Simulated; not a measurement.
A sound run on AlFe (Pm-3m), parallel moments (DFT, PBE, PAW with the program's default frozen-core files, scalar-relativistic):

```yaml
crystal:
  lattice:
    - [2.91, 2.91, 0.0]
    - [2.91, 0.0, 2.91]
    - [2.91, 0.0, -2.91]
  atoms:
    - { symbol: Al, position: [0.0, 0.0, 0.0] }
    - { symbol: Al, position: [0.0, 0.5, 0.5] }
    - { symbol: Fe, position: [0.5, 0.25, 0.75], spin: 3.0 }
    - { symbol: Fe, position: [0.5, 0.75, 0.25], spin: 3.0 }
magnetization:
  spin_polarized: true
kpoints:
  mp_grid: { grid: [10, 10, 10] }
scf:
  occupations: { method: fermi_dirac, width: 0.1 }
  lower_state_search: "off"
hamiltonian:
  xc: pbe
  pseudopotentials: { kind: paw }
output:
  forces: true
  stress: true
  eigenvalues: true
  populations: true
  write_density: true
  write_potential: true
  elf: true
  volumetric_format: npy
```

It converged in 12 iterations. Site moments (μB): Al1 -0.03, Al2 -0.03, Fe3 0.76, Fe4 0.76. Cell moment 1.43 μB. Pressure -5.69 GPa.

The input is then changed, output keys apart:

```diff
+  algorithm: direct_min
```

Question: What happens?

Answer: Self-consistency was reached. Free energy -10037.2848 eV against -10037.2848 eV, cell moment 1.43 μB, pressure -5.69 GPa. The change did no harm here: the energy is that of the sound run to 1 meV per atom.
```
Engine: dft
Pseudopotentials: kind: paw
Pseudopotential: Al, paw, valence charge 3, recommended cutoff 420 eV (normal), Al.paw
Pseudopotential: Fe, paw, valence charge 16, recommended cutoff 420 eV (normal), Fe.paw
Functional definition: PBE
  parameter kappa = 0.804
  parameter beta = 0.06672455060314922
  exchange = pbe_x(kappa = kappa, mu = beta*pi^2/3)
  correlation = pbe_c(beta = beta)
Crystal: 4 atoms, lattice volume = 49.284 Å³
Basis set: ecut = 420 eV, 941 PW (Γ), exchange–correlation on 60×60×60 points (8 copies of the dense FFT grid, shifted against one another)
Bands: 27, of which v1, the nominal top of the filled ones, is band 19 counted from 1 (18 counted from 0)
Symmetry: 96 space group operations
Space group: Pm-3m (ITA 221), of the structure as read, at distance tolerance 3.7e-5 Å
Magnetic group: BNS 221.92 (UNI 1594), of the structure as read, at distance tolerance 3.7e-5 Å
k-points: 47 of 1000
Non-local potential: Al, projectors of the file, l = 0: 2, l = 1: 2, l = 2: 1
Non-local potential: Fe, projectors of the file, l = 0: 3, l = 1: 2, l = 2: 3, l = 3: 1
PAW form: soft (Blöchl's): semilocal exchange-correlation on the pseudo side does not see the compensation charge
PAW one-centre angular grid: Al, 110 points (default); XC on 64 Gauss nodes
PAW one-centre angular grid: Fe, 590 points (default); XC on 64 Gauss nodes
[...]
  atom   3  Fe     0.00000000     0.00000000     0.00000000
  atom   4  Fe     0.00000000     0.00000000     0.00000000
  max |Σ_I F_I| component: 1.72e-26 eV/Å
--- Stress (GPa, compression-positive) ---
       -5.693955       0.000000      -0.000000
        0.000000      -5.693955       0.000000
        0.000000       0.000000      -5.693955
  P = ⅓ Tr σ = -5.6940 GPa (-56.940 kbar)
--- Band table (eV; the first three rows and the last of 94) ---
  k-point 0 ↑: bands = ["-73.2217", "-73.2103", "-39.3252", "-39.3252", "-39.3252", "-39.2835", "-39.2835", "-39.2835", "3.2441", "9.9711", "9.9711", "9.9711", "11.0656", "11.0656", "13.0782", "13.0782", "13.0782", "13.9114", "13.9114", "16.3494", "16.3494", "16.3494", "17.3704", "19.1649", "19.1649", "19.1649", "19.5815"]
  k-point 1 ↑: bands = ["-73.2214", "-73.2106", "-39.3242", "-39.3242", "-39.3242", "-39.2847", "-39.2845", "-39.2845", "3.3814", "9.8282", "10.0357", "10.0357", "11.0808", "11.0808", "13.0110", "13.0338", "13.0338", "13.7428", "13.7428", "15.3990", "16.4056", "16.4056", "17.4744", "19.1629", "19.1629", "19.4386", "19.4386"]
  k-point 2 ↑: bands = ["-73.2206", "-73.2114", "-39.3215", "-39.3213", "-39.3213", "-39.2880", "-39.2876", "-39.2876", "3.7890", "9.3896", "10.2222", "10.2222", "11.1249", "11.1249", "12.8224", "12.9003", "12.9003", "13.3555", "13.3555", "13.9307", "16.5100", "16.5100", "17.8417", "18.4116", "18.4116", "19.1922", "20.2104"]
  k-point 46 ↓: bands = ["-72.3765", "-72.3753", "-38.5138", "-38.5120", "-38.4915", "-38.4751", "-38.4551", "-38.4537", "7.7082", "8.1689", "8.3604", "9.2064", "12.0614", "12.2637", "12.3146", "12.5049", "13.0067", "13.0888", "13.4589", "13.7284", "14.7083", "14.7912", "18.7058", "18.9163", "20.1111", "20.7218", "25.2623"]
--- Löwdin populations: 4 sites ---
  site symbol       q [e]    m [muB]
     0     Al      3.1674    -0.0705
     1     Al      3.1674    -0.0705
     2     Fe     15.6738     0.7879
     3     Fe     15.6738     0.7879
  spilling = 0.008356 (of n_electrons = 38.000000)
```

Of two timed runs behind this (inputs of 4 atoms), the shorter took 5.2 s of wall time and the longer 15 s, on 2 threads of Arm Neoverse V2. Launch command: `dft run input.yaml --threads 2 --pin off --max-ram 6144MiB --backend cpu --events-out ev --progress --plain --runs-dir out`. The hosts were shared, so the times are rough. The program was a development build.
